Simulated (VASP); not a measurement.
Here is a VASP 6.6.1 calculation.

Contents of INCAR:

```
PREC = Accurate
ENCUT = 520
EDIFF = 1E-6
ISMEAR = 0
SIGMA = 0.02
LREAL = F
LASPH = T
NELM = 100
ALGO = Normal
ISIF = 2
LWAVE = F
LCHARG = F
METAGGA = R2SCAN
LMIXTAU = T
NBANDS = 34
KPAR = 2
```

Contents of KPOINTS:

```
Automatic mesh
0
Gamma
  6 6 6
```

POSCAR

```
SiO2
1.0
    3.9755720963      2.2952976200      2.6165425814
   -3.9755720963      2.2952976200      2.6165425814
    0.0000000000     -4.5905952400      2.6165425814
Si O
3 6
Direct
    0.2843290800      0.5000000000      0.7156709200
    0.5000000000      0.7156709200      0.2843290800
    0.7156709200      0.2843290800      0.5000000000
    0.3335183350      0.6664816650      0.0000000000
    0.6664816650      0.0000000000      0.3335183350
    0.0000000000      0.3335183350      0.6664816650
    0.6905117700      0.5000000000      0.3094882300
    0.5000000000      0.3094882300      0.6905117700
    0.3094882300      0.6905117700      0.5000000000
```

File KPOINTS_OPT:

```
path GPZQGFP1Q1LZ
15
line-mode
reciprocal
 0.0000000000  0.0000000000  0.0000000000  G
 0.4416253284 -0.5583746716  0.4416253284  P

 0.4416253284 -0.5583746716  0.4416253284  P
 0.5000000000 -0.5000000000  0.5000000000  Z

 0.5000000000 -0.5000000000  0.5000000000  Z
 0.3832506568  0.3832506568  0.3832506568  Q

 0.3832506568  0.3832506568  0.3832506568  Q
 0.0000000000  0.0000000000  0.0000000000  G

 0.0000000000  0.0000000000  0.0000000000  G
 0.5000000000 -0.5000000000  0.0000000000  F

 0.5000000000 -0.5000000000  0.0000000000  F
 0.5583746716 -0.4416253284 -0.4416253284  P1

 0.5583746716 -0.4416253284 -0.4416253284  P1
 0.6167493432 -0.3832506568 -0.3832506568  Q1

 0.6167493432 -0.3832506568 -0.3832506568  Q1
 0.5000000000  0.0000000000  0.0000000000  L

 0.5000000000  0.0000000000  0.0000000000  L
 0.5000000000 -0.5000000000  0.5000000000  Z
```

Potentials or basis: VASP PAW PBE potentials, release 64 (Si, O).

Run with:

```bash
$ cat potpaw_PBE.64/Si/POTCAR potpaw_PBE.64/O/POTCAR > POTCAR
$ mpirun -np 2 vasp_std > vasp.out
```

Predict the band gap along the path.

6.35 eV, indirect (least direct gap 6.37 eV).

Estimate the largest force.

0.018 eV/Å.

Predict the pressure.

0.2 GPa.

Levels at the corners of the path, in eV from the valence-band top:
```
point  band 22  band 23  band 24  band 25  band 26  band 27
    Γ    -0.37    -0.37    -0.02     6.35     9.88    10.31
    P    -0.94    -0.90    -0.61     9.26     9.81    10.04
    P    -0.94    -0.90    -0.61     9.26     9.81    10.04
    Z    -1.00    -0.79    -0.79     9.30     9.77    10.43
    Z    -1.00    -0.79    -0.79     9.30     9.77    10.43
    Q    -0.94    -0.73    -0.40     9.18     9.72     9.78
    Q    -0.94    -0.73    -0.40     9.18     9.72     9.78
    Γ    -0.37    -0.37    -0.02     6.35     9.88    10.31
    Γ    -0.37    -0.37    -0.02     6.35     9.88    10.31
    F    -0.82    -0.46    -0.17     8.67     9.43     9.54
    F    -0.82    -0.46    -0.17     8.67     9.43     9.54
   P1    -0.94    -0.90    -0.61     9.26     9.81    10.04
   P1    -0.94    -0.90    -0.61     9.26     9.81    10.04
   Q1    -0.94    -0.73    -0.40     9.18     9.72     9.78
   Q1    -0.94    -0.73    -0.40     9.18     9.72     9.78
    L    -0.81    -0.30    -0.06     8.03     8.44     9.79
    L    -0.81    -0.30    -0.06     8.03     8.44     9.79
    Z    -1.00    -0.79    -0.79     9.30     9.77    10.43
```

Caveat: the PAW data sets were made with another functional, which shifts forces and pressure a little. r2SCAN opens gaps a little over a GGA but as a rule still falls short of measured ones.

Time and hardware: the r2SCAN band structure behind this (9 atoms in its input) took 7.7 min on 2 MPI ranks of Intel Xeon 6975P-C (Granite Rapids). The host was shared, so the time is rough.
